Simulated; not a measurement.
Runs of the program on K2S. Symmetry: Fm-3m, No. 225, cubic system. Conventional cell: a = 7.414 Å, b = 7.414 Å, c = 7.414 Å, α = 90.00°, β = 90.00°, γ = 90.00°. K (site symmetry -43m) is surrounded by 4 S at 3.21 Å. S (site symmetry m-3m) is surrounded by 8 K at 3.21 Å. The cell is a database's computed one.

```csv
screening (1/Å),gap on the mesh (eV),pressure (GPa)
0.1,3.65,0.0
0.15,3.49,0.0
0.4,2.95,0.1
0.6,(b),(a)
0.3,3.12,0.1
0.2,3.35,0.1
```

Alike in all rows: task single point; level HSE06 form with a typed share of exact exchange; potentials or basis built-in PAW; no spin polarisation; cell as given; k mesh 3 × 3 × 3; cutoff (eV) 420; smearing fermi-dirac 0.05 eV; the mesh is coarse, so values aren't converged.

Q: Fill in the values left out.

A: (a) 0.2; (b) 2.73.

Caveats: all runs use coarse meshes; odd divisions of the mesh miss points on the zone boundary, where band edges often lie, so the gap on the mesh can be too wide; the PAW data sets come from PBE, with cores solved anew for the run's functional, which leaves a small shift of forces and pressure; the thresholds are loose for stress.

A k mesh can miss the band edges.

Run times: 6 timed runs behind this (inputs of 3 atoms) took 6.7 to 7.2 s of wall time each (median 6.9 s), on 2 threads of Arm Neoverse V2. Launch command: `dft run input.yaml --threads 2 --pin off --max-ram 5632MiB --backend cpu --events-out ev --progress --plain --runs-dir out`. The hosts were shared with other jobs. The program was a development build.
